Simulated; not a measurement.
## Pd: an alloy series on one sublattice

Pd, Fm-3m, a = 3.942 Å. The program: PBE, PAW, 420 eV, Γ-centred 10×10×8 mesh on 6 atoms, Gaussian smearing 0.10 eV; no spin polarisation. Rh replaces Pd on a share x of its sites in ordered cells of 6 atoms, relaxed within their symmetry; both ends keep this structure. The mixing energy is per mixed site over the two ends.

| x | mixing energy (meV/site) | V (Å³/atom) |
| --- | --- | --- |
| 0.000 | 0.0 | 15.317 |
| 0.167 | ? | ? |
| 0.333 | 73.1 | 14.867 |
| 0.500 | 92.0 | 14.658 |
| 0.833 | 49.8 | 14.243 |
| 1.000 | 0.0 | 14.045 |

Question: Fit the regular-solution form ΔH = Ω x(1 − x), and V = the straight line between the end volumes + b x(1 − x), to the other rows and predict the missing row.

Answer: With w = x(1 − x): x = 0.333, w = 0.2221, ΔH/w = 329, excess volume -0.026; x = 0.500, w = 0.2500, ΔH/w = 368, excess volume -0.023; x = 0.833, w = 0.1391, ΔH/w = 358, excess volume -0.014. Least squares through zero (Σ w·y / Σ w²) gives Ω = 351.9 meV and b = -0.1039 Å³. At face value a random solution would unmix below Ω/2k_B = 2000 K. At x = 0.167, w = 0.1391: ΔH = 49.0 meV/site and V = 15.090 Å³/atom (computed 15.098). The run gave 50.1 meV/site, so the fit is 1.1 meV/site too low, within the rms miss on the fitted rows (3.8 meV/site): the form describes this series only roughly.

Cost: 6 runs of about 31 core-minutes in all, on Arm Neoverse V1 (shared hosts).